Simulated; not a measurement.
## Ti3AlC: a faulty run and its cure

Intended: Ti3AlC, PBE, plane waves and PAW. The input:

```yaml
crystal:
  lattice:
    - [4.16993733, 0.0, 0.0]
    - [0.0, 4.16993733, 0.0]
    - [0.0, 0.0, 4.16993733]
  atoms:
    - { symbol: Ti, position: [0.5, 0.5, 0.0] }
    - { symbol: Ti, position: [0.5, 0.0, 0.5] }
    - { symbol: Ti, position: [0.0, 0.5, 0.5] }
    - { symbol: Al, position: [0.5, 0.5, 0.5] }
    - { symbol: C, position: [0.0, 0.0, 0.0] }
basis:
  ecutwfc: 420
kpoints:
  mp_grid: { grid: [8, 8, 8] }
hamiltonian:
  xc: pbe
scf:
  occupations: { method: gaussian, width: 0.1 }
  max_iter: 91
output:
  forces: true
  stress: true
  eigenvalues: true
```

Command:

```bash
dft run input.yaml --threads 1 --pin off --max-ram 2560MiB --backend cpu --events-out ev --progress --plain --runs-dir out
```

Output, shortened (HF is the Harris–Foulkes energy, dr2 the density residual in eV):

```text
Pseudopotential: Ti, paw, valence charge 12, recommended cutoff 420 eV (normal)
Pseudopotential: Al, paw, valence charge 3, recommended cutoff 420 eV (normal)
Pseudopotential: C, paw, valence charge 4, recommended cutoff 420 eV (normal)
Crystal: 5 atoms, lattice volume = 72.508 Å³
Basis set: ecut = 420 eV, 1365 PW (Γ), exchange–correlation on 60×60×60 points (8 copies of the dense FFT grid, shifted against one another)
Bands: 27, of which v1, the nominal top of the filled ones, is band 22 counted from 1 (21 counted from 0)
Symmetry: 48 space group operations
Space group: Pm-3m (ITA 221), of the structure as read, at distance tolerance 4.2e-5 Å
k-points: 35 of 512
Initial density: superposition of atomic densities, corrected by the library's trained network
SCF iter   1: HF=-8276.028729 eV  Δρ=1.51e-2  dr2=2.41e-1
SCF iter   2: HF=-8275.975062 eV  Δρ=7.55e-3  dr2=8.37e-2
SCF iter   3: HF=-8275.951424 eV  Δρ=1.68e-3  dr2=4.14e-3
SCF iter   4: HF=-8275.950133 eV  Δρ=4.27e-4  dr2=1.73e-4
SCF iter   5: HF=-8275.950117 eV  Δρ=1.83e-4  dr2=2.05e-5
SCF iter   6: HF=-8275.949875 eV  Δρ=3.83e-5  dr2=9.69e-7
SCF iter   7: F=-8275.949875 eV  HF=-8275.949875 eV  Δρ=9.80e-6  dr2=6.41e-8
SCF 1 converged in 7 iterations: F = -8275.949875 eV  dr2 = 6.41e-8
SCF converged after 7 iterations
Free energy (F): -8275.949875 eV
E sigma→0 (E₀):  -8275.934310 eV
Entropy (-TS):   -0.031130 eV (-6.226 meV/atom)
Fermi energy:    12.004174 eV
--- Forces (eV/Å), atoms counted from 1 ---
  atom   1  Ti     0.00000000     0.00000000    -0.00000000
  atom   2  Ti     0.00000000    -0.00000000    -0.00000000
  atom   3  Ti     0.00000000    -0.00000000    -0.00000000
  atom   4  Al     0.00000000    -0.00000000     0.00000000
  atom   5  C     -0.00000000    -0.00000000    -0.00000000
--- Stress (GPa, compression-positive) ---
       33.549592      -0.000000       0.000000
        0.000000      33.549592      -0.000000
        0.000000       0.000000      33.549592
  P = ⅓ Tr σ = 33.5496 GPa (335.496 kbar)
```

Question: The run finished without an error. What is wrong all the same?

Answer: The fault is two atoms' positions swapped. Two unlike atoms sit on each other's sites. The cure is the atoms on their own sites.

The change to the input (which also takes the iteration limit of the reference run):

```diff
 crystal:
   atoms:
-    - { symbol: Al, position: [0.5, 0.5, 0.5] }
-    - { symbol: C, position: [0.0, 0.0, 0.0] }
+    - { symbol: Al, position: [0.0, 0.0, 0.0] }
+    - { symbol: C, position: [0.5, 0.5, 0.5] }
 scf:
-  max_iter: 91
```

Result of the mended run: a pressure of 1.00 GPa, no gap. The faulty run's energy lay 2.91 eV per atom higher.

The mended run took 9.3 s on 1 thread of Intel(R) Xeon(R) Processor @ 2.50GHz (Skylake/Cascade Lake), with other jobs on the host, peak memory 0.39 GiB.